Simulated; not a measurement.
The cell is the one relaxed in the Materials Project (mp-11484), not relaxed further here; entries there can be hypothetical. The listed cell was then made from it by scaling, straining or moving an atom.

An input for ZrIr: DFT, PBEsol, PAW with the program's default frozen-core files, scalar-relativistic. The PAW files were made with PBE; their cores are remade for this functional.

```yaml
crystal:
  lattice:
    - [3.3609840851, 0.0, 0.0]
    - [0.0, 3.3609840851, 0.0]
    - [0.0, 0.0, 3.3609840851]
  atoms:
    - { symbol: Zr, position: [0.5, 0.5, 0.5] }
    - { symbol: Ir, position: [0.0, 0.0, 0.0] }
kpoints:
  mp_grid: { grid: [12, 12, 12] }
scf:
  occupations: { method: fermi_dirac, width: 0.05 }
hamiltonian:
  xc: pbesol
  pseudopotentials: { kind: paw }
output:
  forces: true
  stress: true
  eigenvalues: true
  efg: { contact_densities: true }
```

The results part of the log:

```
SCF 1 converged in 6 iterations: F = -15929.048681 eV  dr2 = 8.42e-11
  greatest PAW one-centre occupation: 1.000 electrons in one spin orbital (limit 2), on the Ir atom at site 1 (counted from 0), in its partial waves of l = 0
SCF converged after 6 iterations
Free energy (F): -15929.048681 eV
Harris-Foulkes:  -15929.048681 eV  (|F-HF|=2.00e-11)
Internal energy: -15929.028965 eV  (E = F + TS)
E sigma→0 (E₀):  -15929.038823 eV
Entropy (-TS):   -0.019716 eV (-9.858 meV/atom)
Fermi energy:    18.039110 eV
--- Per-component energies (eV) ---
  E_band       = -258.523744
  E_kinetic    = 952.363156
  E_local      = -2020.769777  (includes V_loc(G=0)·N_el)
  E_nonlocal   = 157.495424
  E_hartree    = 728.375927
  E_xc         = -425.654042
  E_vxc        = -488.274281  (∫ρ·V_xc dr)
  E_paw        = -11988.601003  (= ΣΔE_a)
  E_vpaw       = -316.090102  (= ΣTr[D̂ρ^β])
  E_aug_tail   = 0.000083  (compensation charges beyond the density's cutoff)
  E_ewald      = -3332.669740
  E_core_change = 0.431005  (= ΣΔE_core)
  E_smearing   = -0.019716  (= −TS)
  E_closure    = 0.000000  (closes the sum)
  Σ components = -15929.048681   (vs F -15929.048681, Δ=0.00e0)
--- Forces (eV/Å), atoms counted from 1 ---
  atom   1  Zr     0.00000000    -0.00000000    -0.00000000
  atom   2  Ir    -0.00000000     0.00000000     0.00000000
  max |Σ_I F_I| component: 2.63e-30 eV/Å
--- Stress (GPa, compression-positive) ---
      -14.613060       0.000000       0.000000
        0.000000     -14.613060       0.000000
        0.000000       0.000000     -14.613060
  P = ⅓ Tr σ = -14.6131 GPa (-146.131 kbar)
--- PAW observables at the nuclei: V_zz in 10²¹ V/m², potentials from the cell's mean, atoms counted from 1 ---
  atom   1  Zr V_zz =    -0.000000   η = 0.0000   by run symmetry: forbidden
            electrostatic potential = -5933.263410 V   contact ρ = 489723.561821 e/Å³
  atom   2  Ir V_zz =    -0.000000   η = 0.0000   by run symmetry: forbidden
            electrostatic potential = -15788.402220 V   contact ρ = 11152209.435439 e/Å³
--- Band table (eV; the first three rows and the last of 84) ---
  k-point 0: bands = ["-74.0457", "-31.2939", "-30.8818", "-30.8818", "-30.8818", "-9.1707", "-9.1707", "-9.1707", "10.0943", "13.0229", "13.0229", "15.8079", "15.8079", "15.8079", "19.3155", "19.3155", "22.0902", "22.0902", "22.0902"]
  k-point 1: bands = ["-74.0457", "-31.2978", "-30.8815", "-30.8815", "-30.8784", "-9.1965", "-9.1696", "-9.1696", "10.2292", "13.0834", "13.1197", "15.7921", "15.7921", "15.8435", "19.1705", "19.3640", "21.6063", "21.6063", "22.0064"]
  k-point 2: bands = ["-74.0455", "-31.3080", "-30.8808", "-30.8808", "-30.8694", "-9.2663", "-9.1665", "-9.1665", "10.6212", "13.2608", "13.3865", "15.7532", "15.7532", "15.9446", "18.7706", "19.4603", "20.7195", "20.7195", "21.7764"]
  k-point 83: bands = ["-74.0432", "-31.2137", "-30.9129", "-30.9129", "-30.9129", "-9.4545", "-9.4545", "-9.4545", "14.6609", "14.6609", "14.6609", "15.7580", "15.7580", "15.7580", "17.4547", "17.4547", "20.6134", "22.3686", "22.3686"]
```

Timing: the run behind this (2 atoms in its input) needed 3.1 s of wall time on one thread (processor not recorded). The program was a development build.
